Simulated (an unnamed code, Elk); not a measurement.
## Co: Fourier components of the all-electron density

```yaml
crystal:
  lattice:
    - [2.51900, 0.00000, 0.00000]
    - [-1.25950, 2.18152, 0.00000]
    - [0.00000, 0.00000, 4.09100]
  atoms:
    - { symbol: Co, position: [0.33333, 0.66667, 0.25000] }
    - { symbol: Co, position: [0.66667, 0.33333, 0.75000] }
```

Atoms are numbered in the order listed.

The geometry is COD entry 9011615, unchecked; take it as a test cell. It differs from other determinations.

Runs of this kind can end on a higher state of the open shell or of the magnetic order, so this needn't be the ground state of the method.

Method: Elk 11.2.3 with local patches, DFT, PBE, all-electron APW+lo, Dirac cores, scalar-relativistic bands.

Sampling and basis: a Γ-centred 15×15×8 k mesh, Fermi–Dirac smearing of 0.0544 eV, R·Kmax = 8 on the mean sphere radius, lmax = 10, spin-polarised from start moments Co1 up, Co2 up, ending with a cell moment of 3.29 μB; the unnamed code's LAPW agrees with Elk's plain run of this crystal in finding no gap and within 0.2 μB a magnetic atom in the moment (where the two part, Elk's levels and gaps are left out).

|F| is in electrons for the cell listed above (2 atoms), for atoms at rest (no thermal factor, no anomalous dispersion); h k l refer to that cell's reciprocal vectors, one member of each set of equal d and |F|. The magnetic column is the Fourier component of the spin density alone, without orbital moment.

(1) Which of the first 30 sets of reflections (by falling d) are absent or weaker than 0.005 e?

(2) List the first reflections with d and |F|.

(3) What is F(000)?

Answers

(1) 0 0 1, 0 0 3, 2 -1 1, 2 -1 -3, 0 0 5, 3 0 1, 2 -1 5.

(2) 
| h k l | count | d (Å) | sin θ/λ (1/Å) | F modulus (e) | magnetic F modulus (μB) |
| --- | --- | --- | --- | --- | --- |
| 0 0 1 | 2 | 4.0910 | 0.122 | 0.00 | 0.000 |
| 1 -1 0 | 6 | 2.1815 | 0.229 | 19.99 | 1.229 |
| 0 0 2 | 2 | 2.0455 | 0.244 | 38.87 | 2.344 |
| 1 -1 1 | 12 | 1.9249 | 0.260 | 32.73 | 1.929 |
| 1 -1 -2 | 12 | 1.4922 | 0.335 | 16.50 | 0.814 |
| 0 0 3 | 2 | 1.3637 | 0.367 | 0.00 | 0.000 |
| 2 -1 0 | 6 | 1.2595 | 0.397 | 29.48 | 1.201 |
| 2 -1 1 | 12 | 1.2037 | 0.415 | 0.00 | 0.000 |
| 1 0 -3 | 12 | 1.1563 | 0.432 | 23.91 | 0.867 |
| 2 0 0 | 6 | 1.0908 | 0.458 | 13.15 | 0.442 |
| 2 -1 -2 | 12 | 1.0725 | 0.466 | 25.96 | 0.846 |
| 2 -2 -1 | 12 | 1.0539 | 0.474 | 22.15 | 0.696 |
| 0 0 4 | 2 | 1.0227 | 0.489 | 24.93 | 0.725 |
| 0 2 2 | 12 | 0.9625 | 0.519 | 11.81 | 0.312 |
| 0 1 4 | 12 | 0.9260 | 0.540 | 11.39 | 0.276 |
| 2 -1 -3 | 12 | 0.9252 | 0.540 | 0.00 | 0.000 |
| 0 2 -3 | 12 | 0.8518 | 0.587 | 18.26 | 0.366 |
| 3 -1 0 | 12 | 0.8245 | 0.606 | 10.23 | 0.180 |
| 0 0 5 | 2 | 0.8182 | 0.611 | 0.00 | 0.000 |
| 1 2 -1 | 24 | 0.8083 | 0.619 | 17.38 | 0.290 |
| 1 1 -4 | 12 | 0.7940 | 0.630 | 19.74 | 0.315 |
| 0 1 -5 | 12 | 0.7661 | 0.653 | 16.54 | 0.222 |
| 3 -2 2 | 24 | 0.7647 | 0.654 | 9.53 | 0.133 |
| 2 -2 4 | 12 | 0.7461 | 0.670 | 9.32 | 0.117 |
| 3 0 0 | 6 | 0.7272 | 0.688 | 18.20 | 0.199 |
| 3 0 1 | 12 | 0.7160 | 0.698 | 0.00 | 0.001 |
| 2 1 -3 | 24 | 0.7056 | 0.709 | 15.34 | 0.152 |
| 2 -1 5 | 12 | 0.6861 | 0.729 | 0.00 | 0.000 |
| 3 -3 2 | 12 | 0.6852 | 0.730 | 17.25 | 0.143 |
| 0 0 6 | 2 | 0.6818 | 0.733 | 17.18 | 0.121 |

(3) The number of electrons in the cell, 54.

Wall time with 2 atoms in the input: unnamed code, 1.7 min on one thread (processor not recorded). Time covers all that its run computed. Some hosts were shared, and the unnamed code was a development build.
